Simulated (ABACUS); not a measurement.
MgGeP2:

```
Ge P Mg
1.0
    -2.87964    2.87964    5.31203
     2.87964   -2.87964    5.31203
     2.87964    2.87964   -5.31203
Ge P Mg
2 4 2
Direct
  0.75000 0.25000 0.50000
  0.00000 0.00000 0.00000
  0.65544 0.12500 0.03044
  0.09456 0.62500 0.96956
  0.37500 0.34456 0.46956
  0.87500 0.90544 0.53044
  0.25000 0.75000 0.50000
  0.50000 0.50000 0.00000
```

The cell comes from a database or a generator and needn't be the stable form of this composition.

| Quantity | Value |
| --- | --- |
| Program | ABACUS 3.10.1 |
| Task | single point |
| Functional | PBE |
| Potentials or basis | PseudoDojo NC SR 0.4.1 PBE standard |
| Cutoff | 1143 eV |
| Density cutoff | 4572 eV |
| Basis | plane waves |
| k mesh | 7 × 7 × 7 |
| Occupations | fermi-dirac, width 0.05 eV |
| Spin | no spin polarisation |

On this cell: pressure 1.9 GPa; largest force 0.165 eV/Å; band gap on the k mesh 1.48 eV, direct.

The same run follows on a disturbed copy (atoms moved at random, drawn with an rms of 0.05 Å):

```xyz
8
Lattice="-2.8796 2.8796 5.3120 2.8796 -2.8796 5.3120 2.8796 2.8796 -5.3120" Properties=species:S:1:pos:R:3 pbc="T T T"
Ge   -0.0229    2.8551    2.6910
Ge    0.0306    0.0470   -0.0251
P    -1.4676    1.5801    3.9785
P     4.3443    1.3229   -1.3071
P     1.2791    1.4043    1.3356
P     1.6206    1.5101    6.6202
Mg    2.8656   -0.0444    2.7056
Mg   -0.0403   -0.0018    5.3226
```

Question: What changes?

Answer: The energy moves by +12.9 meV/atom; pressure 1.8 GPa; largest force 0.856 eV/Å; band gap on the k mesh 1.30 eV, indirect (least direct gap 1.40 eV).

Forces in eV/Å, atoms in the order of the input:
```
Ge   0.273  0.493 -0.492
Ge  -0.215 -0.339  0.124
P    0.012  0.164  0.088
P   -0.647 -0.556 -0.066
P    0.239  0.432  0.378
P   -0.089 -0.619  0.221
Mg   0.161  0.287 -0.466
Mg   0.267  0.138  0.213
```

Stress tensor (GPa, compression positive):
```
 2.03  0.66 -0.52
 0.66  1.54 -0.38
-0.52 -0.38  1.87
```

Caveats: there are fewer bands than atomic start orbitals, so a level may be missed at k points of high symmetry; an odd mesh through Γ misses points on the zone boundary, where band edges often lie.

Run times: of two timed runs behind this (PBE single point; inputs of 8 atoms), the shorter needed 2.6 min of wall time and the longer 12 min, on 4 MPI ranks of AMD EPYC 7B13 (Zen 3). Launch command: `OMP_NUM_THREADS=1 mpirun -np 4 abacus > log`. The hosts were shared with other jobs, which can slow a run.
